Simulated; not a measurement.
Here is a calculation.

The input input.yaml:

```yaml
crystal:
  lattice:
    - [3.8145588925, -2.248431, 0.0]
    - [3.8145588925, 2.248431, 0.0]
    - [-3.6381783626, 0.0, 4.0127424646]
  atoms:
    - { symbol: Au, position: [0.896884, 0.896884, 0.996126] }
    - { symbol: Cl, position: [0.293116, 0.293116, 0.943874] }
kpoints:
  mp_grid: { grid: [8, 8, 7] }
scf:
  occupations: { method: fermi_dirac, width: 0.05 }
hamiltonian:
  xc: pbe
  pseudopotentials: { kind: all_electron, lapw: { basis_error: 0.001 } }
output:
  forces: true
  stress: true
  eigenvalues: true
```

Potentials or basis: all-electron LAPW, scalar-relativistic.

Command:

```bash
$ dft run input.yaml --threads 1 --pin off --max-ram 3072MiB --backend cpu --events-out ev --progress --plain --runs-dir out
```

Q: What does it give for the band gap on the k mesh?

A: 1.29 eV, indirect (least direct gap 1.70 eV).

Q: Predict the pressure.

A: -0.5 GPa.

Q: Predict the largest force.

A: 0.032 eV/Å.

Forces on the atoms (eV/Å):
```
Au  -0.023  0.000 -0.022
Cl   0.023  0.000  0.022
```

Caveat: spin-orbit coupling is left out, which moves the levels of the heavy elements; an odd mesh through Γ misses points on the zone boundary, where band edges often lie; this functional lacks dispersion, which binds the layers, so the pressure and a relaxed spacing across them are unreliable.

Cost: the PBE single point behind this (2 atoms in its input) took 2.2 min of wall time on one thread of Arm Neoverse V1, with a peak memory of 0.65 GiB. The host was shared, so the time is rough. The program was a development build.
